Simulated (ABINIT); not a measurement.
# LuP (Fm-3m) in ABINIT: a series of runs

One crystal, LuP, is run at these levels: PBEsol; tasks: single point.

All numbers are computed with ABINIT 10.8.3 (patched build); they aren't measurements. Logs are shortened: lines on timing, memory, paths and dates and some standing lists are left out, and cuts for length are marked. The log counts tension as positive stress, the text compression.

### 1 The structure

Symmetry: Fm-3m, No. 225, cubic system. Conventional cell: a = 5.524 Å, b = 5.524 Å, c = 5.524 Å, α = 90.00°, β = 90.00°, γ = 90.00°. Lu (site symmetry m-3m) is surrounded by 6 P at 2.76 Å. P (site symmetry m-3m) has 6 Lu at 2.76 Å as nearest neighbours.

The cell comes from a database or a generator and needn't be the stable form of this composition.

### 2 Single point, PBEsol

Input file run.abi:

```
# Pseudopotentials
pp_dirpath "./"
pseudos "Lu.GGA_PBE-dft.xml, P.GGA_PBE-dft.xml"

# Structure
acell 3*1.0 Angstrom
rprim
     0.0000000000     2.7618574834     2.7618574834
     2.7618574834     0.0000000000     2.7618574834
     2.7618574834     2.7618574834     0.0000000000
ntypat 2
znucl 71 15
natom 2
typat 1 2
xcart
     0.0000000000     0.0000000000     0.0000000000
     5.2191542389     5.2191542389     5.2191542389

# Plane-wave basis
ecut 15.4
pawecutdg 30.8
pawxcdev 0

# k points
kptopt 1
ngkpt 6 6 6
nshiftk 1
shiftk 0.0 0.0 0.0

# Exchange and correlation
ixc -116133

# Bands and occupations
nband 19
occopt 3
tsmear 0.00183747

# SCF cycle
nstep 100
tolvrs 1.0e-9

# Output
iomode 3
prtwf 0
prtden 0
prteig 0
prtebands 0
prtvol 2
```

Potentials or basis: unnamed-code PAW PBE default generated set, frozen core.

Command:

```bash
$ abinit run.abi > log 2>&1
```

run.abo:

```text
[... set-up lines left out ...]
 ETOT  1  -283.70695742756    -2.837E+02 4.117E+00 7.237E+00
 ETOT  2  -284.43119632381    -7.242E-01 1.165E+00 5.367E+00
 ETOT  3  -284.41115054760     2.005E-02 2.563E-01 6.852E-01
 ETOT  4  -284.41715325704    -6.003E-03 1.042E-01 1.151E+00
 ETOT  5  -284.41151990561     5.633E-03 1.101E-01 2.953E-02
 ETOT  6  -284.41164136166    -1.215E-04 5.705E-02 1.067E-02
 ETOT  7  -284.41191728743    -2.759E-04 3.929E-02 2.694E-03
 ETOT  8  -284.41196082741    -4.354E-05 2.465E-02 6.540E-03
 ETOT  9  -284.41193230717     2.852E-05 1.478E-02 3.038E-04
 ETOT 10  -284.41193169312     6.141E-07 9.215E-03 2.405E-04
[... 11 lines left out ...]
 ETOT 22  -284.41193460698     1.968E-07 1.312E-02 4.203E-06
 ETOT 23  -284.41193457580     3.118E-08 6.409E-03 1.708E-07
 ETOT 24  -284.41193458281    -7.014E-09 1.205E-02 1.226E-07
 ETOT 25  -284.41193458347    -6.552E-10 5.661E-03 1.797E-07
 ETOT 26  -284.41193458360    -1.336E-10 1.049E-02 2.046E-07
 ETOT 27  -284.41193458234     1.262E-09 4.760E-03 1.864E-08
 ETOT 28  -284.41193458241    -6.440E-11 8.704E-03 2.662E-09
 ETOT 29  -284.41193458245    -4.633E-11 3.843E-03 4.401E-09
 ETOT 30  -284.41193458242     2.785E-11 6.952E-03 1.095E-09
 ETOT 31  -284.41193458243    -2.672E-12 3.003E-03 2.225E-10

 At SCF step   31       nres2   =  2.23E-10 < tolvrs=  1.00E-09 =>converged.

 Cartesian components of stress tensor (hartree/bohr^3)
  sigma(1 1)=  1.20806885E-04  sigma(3 2)=  0.00000000E+00
  sigma(2 2)=  1.20806885E-04  sigma(3 1)=  0.00000000E+00
  sigma(3 3)=  1.20806885E-04  sigma(2 1)=  0.00000000E+00

--- !ResultsGS
iteration_state: {dtset: 1, }
comment   : Summary of ground state results
lattice_vectors:
- [  0.0000000,   5.2191542,   5.2191542, ]
- [  5.2191542,   0.0000000,   5.2191542, ]
- [  5.2191542,   5.2191542,   0.0000000, ]
lattice_lengths: [   7.38100,    7.38100,    7.38100, ]
lattice_angles: [ 60.000,  60.000,  60.000, ] # degrees, (23, 13, 12)
lattice_volume:   2.8433505E+02
convergence: {deltae: -2.672E-12, res2:  2.225E-10, residm:  3.003E-03, diffor: null, }
etotal    :  -2.84411935E+02
entropy   :   0.00000000E+00
fermie    :   2.49452456E-01
cartesian_stress_tensor: # hartree/bohr^3
- [  1.20806885E-04,   0.00000000E+00,   0.00000000E+00, ]
- [  0.00000000E+00,   1.20806885E-04,   0.00000000E+00, ]
- [  0.00000000E+00,   0.00000000E+00,   1.20806885E-04, ]
pressure_GPa:  -3.5543E+00
xred      :
- [  0.0000E+00,   0.0000E+00,   0.0000E+00, Lu]
- [  5.0000E-01,   5.0000E-01,   5.0000E-01,  P]
cartesian_forces: # hartree/bohr
- [ -0.00000000E+00,  -0.00000000E+00,  -0.00000000E+00, ]
- [ -0.00000000E+00,  -0.00000000E+00,  -0.00000000E+00, ]
force_length_stats: {min:   0.00000000E+00, max:   0.00000000E+00, mean:   0.00000000E+00, }
...

 Integrated electronic density in atomic spheres:
 ------------------------------------------------
 Atom  Sphere_radius  Integrated_density
[... 103 lines left out ...]
   0.00000    0.00000    0.00000
 kpt#   2, nband= 19, wtk=  0.03704, kpt=  0.1667  0.0000  0.0000 (reduced coord)
  -1.78690   -0.70975   -0.70820   -0.70820   -0.13481    0.09204    0.09324    0.09324
   0.09471    0.09616    0.09616    0.09658    0.20544    0.23592    0.23592    0.33613
   0.33665    0.33665    0.40780
      occupation numbers for kpt#   2
   2.00000    2.00000    2.00000    2.00000    2.00000    2.00000    2.00000    2.00000
   2.00000    2.00000    2.00000    2.00000    2.00000    1.99873    1.99873    0.00000
   0.00000    0.00000    0.00000
 kpt#   3, nband= 19, wtk=  0.03704, kpt=  0.3333  0.0000  0.0000 (reduced coord)
[... 96 lines left out ...]
  -1.78670   -0.71307   -0.71124   -0.70976   -0.08008    0.09277    0.09491    0.09513
   0.09557    0.09579    0.09589    0.09656    0.12015    0.16350    0.18451    0.36637
   0.37801    0.43233    0.46861
      occupation numbers for kpt#  15
   2.00000    2.00000    2.00000    2.00000    2.00000    2.00000    2.00000    2.00000
   2.00000    2.00000    2.00000    2.00000    2.00000    2.00000    2.00000    0.00000
   0.00000    0.00000    0.00000
 kpt#  16, nband= 19, wtk=  0.05556, kpt= -0.3333  0.5000  0.1667 (reduced coord)
  -1.78669   -0.71292   -0.71120   -0.71047   -0.08511    0.09336    0.09414    0.09511
   0.09564    0.09574    0.09599    0.09626    0.14900    0.17498    0.17571    0.32225
   0.38725    0.42480    0.46268
      occupation numbers for kpt#  16
   2.00000    2.00000    2.00000    2.00000    2.00000    2.00000    2.00000    2.00000
   2.00000    2.00000    2.00000    2.00000    2.00000    2.00000    2.00000    0.00000
   0.00000    0.00000    0.00000
 Total charge density [el/Bohr^3]
)     Maximum=    7.0335E+00  at reduced coord.    0.0000    0.0000    0.0000
)Next maximum=    6.6259E+00  at reduced coord.    0.0000    0.0250    0.9750
)     Minimum=    3.8377E-03  at reduced coord.    0.5000    0.5000    0.5000
)Next minimum=    6.5156E-03  at reduced coord.    0.5000    0.5000    0.4750
   Integrated=    3.0000E+01

--- !EnergyTerms
iteration_state     : {dtset: 1, }
comment             : Components of total free energy in Hartree
kinetic             :  1.80329671878981E+01
hartree             :  1.10744753161700E+02
xc                  : -1.02576249488456E+01
Ewald energy        : -1.55800797328078E+02
psp_core            :  5.95275928832840E+00
local_psp           : -2.68348984971181E+02
PAW spherical_terms :  1.52651596861012E+01
internal            : -2.84411767924077E+02
'-kT*entropy'       : -1.67152796518928E-04
total_energy        : -2.84411935076874E+02
total_energy_eV     : -7.73924301834368E+03
...

--- !EnergyTermsDC
iteration_state     : {dtset: 1, }
comment             : '"Double-counting" decomposition of free energy'
band_energy         : -5.66364553149672E+00
Ewald energy        : -1.55800797328078E+02
psp_core            :  5.95275928832840E+00
xc_dc               : -1.09230720933042E+02
PAW spherical_terms : -1.96693629253420E+01
internal            : -2.84411767429630E+02
'-kT*entropy'       : -1.67152796518928E-04
total_energy_dc     : -2.84411934582427E+02
total_energy_dc_eV  : -7.73924300488909E+03
...

--- !EnergyTermsWithPAWCore
iteration_state     : {dtset: 1, }
comment             : 'Components of total free energy, including PAW core contributions'
Total energy        : -1.37628271614038E+04
Total energy DC     : -1.37628271609093E+04
Total energy (eV)   : -3.74505605725637E+05
Total energy DC (eV): -3.74505605712182E+05
...

 Cartesian components of stress tensor (hartree/bohr^3)
  sigma(1 1)=  1.20806885E-04  sigma(3 2)=  0.00000000E+00
  sigma(2 2)=  1.20806885E-04  sigma(3 1)=  0.00000000E+00
  sigma(3 3)=  1.20806885E-04  sigma(2 1)=  0.00000000E+00

-Cartesian components of stress tensor (GPa)         [Pressure= -3.5543E+00 GPa]
- sigma(1 1)=  3.55426128E+00  sigma(3 2)=  0.00000000E+00
- sigma(2 2)=  3.55426128E+00  sigma(3 1)=  0.00000000E+00
- sigma(3 3)=  3.55426128E+00  sigma(2 1)=  0.00000000E+00

== END DATASET(S) ==============================================================
================================================================================

 -outvars: echo values of variables after computation  --------
            acell      1.8897261259E+00  1.8897261259E+00  1.8897261259E+00 Bohr
           etotal     -2.8441193458E+02
            fcart     -0.0000000000E+00 -0.0000000000E+00 -0.0000000000E+00
                      -0.0000000000E+00 -0.0000000000E+00 -0.0000000000E+00
            rprim      0.0000000000E+00  2.7618574834E+00  2.7618574834E+00
                       2.7618574834E+00  0.0000000000E+00  2.7618574834E+00
                       2.7618574834E+00  2.7618574834E+00  0.0000000000E+00
           strten      1.2080688548E-04  1.2080688548E-04  1.2080688548E-04
                       0.0000000000E+00  0.0000000000E+00  0.0000000000E+00
           xangst      0.0000000000E+00  0.0000000000E+00  0.0000000000E+00
                       2.7618574834E+00  2.7618574834E+00  2.7618574834E+00
             xred      0.0000000000E+00  0.0000000000E+00  0.0000000000E+00
                       5.0000000000E-01  5.0000000000E-01  5.0000000000E-01
 Calculation completed.
```

It took 2 min on 1 thread of Arm Neoverse V1, shared host; peak memory 0.22 GiB.

Results:

* Free energy: -7739.2430 eV
* Pressure: -3.6 GPa
* Band gap on the k mesh: none (metal or under the smearing width)

Caveat: the PAW data sets were made with another functional, which shifts forces and pressure a little; the atomic spheres overlap.

### 3 Single point, PBEsol

Input file run.abi:

```
# Pseudopotentials
pp_dirpath "./"
pseudos "Lu.GGA_PBE-JTH.xml, P.GGA_PBE-JTH.xml"

# Structure
acell 7.3809987087 7.3809987087 7.3809987087
rprim
     0.0000000000     0.7071067812     0.7071067812
     0.7071067812     0.0000000000     0.7071067812
     0.7071067812     0.7071067812     0.0000000000
ntypat 2
znucl 71 15
natom 2
typat 1 2
xcart
     0.0000000000     0.0000000000     0.0000000000
     5.2191542389     5.2191542389     5.2191542389

# Plane-wave basis
ecut 462.593566 eV
pawecutdg 34.0
pawxcdev 0

# k points
kptopt 1
ngkpt 6 6 6
nshiftk 1
shiftk 0.0 0.0 0.0

# Exchange and correlation
ixc -116133

# Bands and occupations
nband 19
occopt 3
tsmear 0.00183747

# SCF cycle
nstep 100
tolvrs 1.0e-9

# Output
iomode 3
prtwf 0
prteig 0
prtebands 0
enunit 2
prtden 1
prtvha 1
prtvclmb 1
prtpot 1
```

Potentials or basis: JTH PAW PBE v2.0.

Command:

```bash
$ abinit run.abi > log 2>&1
```

Wall time 33 s (1 thread of Arm Neoverse V1, shared host); peak memory 0.13 GiB.

The run converged. Its results:

| Item | Value |
| --- | --- |
| Free energy | -7739.4814 eV |
| Band gap on the k mesh | none (metal or under the smearing width) |
| Valence electrons inside the program's atomic spheres | Lu 22.70; P 1.59 |

Levels at points of the mesh, in eV from the Fermi level:
| k point | band 11 | band 12 | band 13 | band 14 | band 15 | band 16 | band 17 | band 18 | band 19 |
| --- | --- | --- | --- | --- | --- | --- | --- | --- | --- |
| (0.00, 0.00, 0.00) | -4.11 | -4.11 | 0.93 | 0.93 | 0.93 | 1.77 | 1.77 | 1.77 | 2.64 |
| (0.50, 0.00, 0.00) | -4.13 | -4.11 | -4.10 | -1.93 | -1.93 | 4.29 | 4.92 | 4.92 | 4.96 |
| (0.50, 0.50, 0.00) | -4.13 | -4.13 | -3.04 | -0.55 | -0.55 | -0.41 | 3.42 | 3.92 | 5.90 |

Caveat: the cutoff is too short for stress, so the log's stress isn't used; the PAW data sets were made with another functional, which shifts forces and pressure a little.
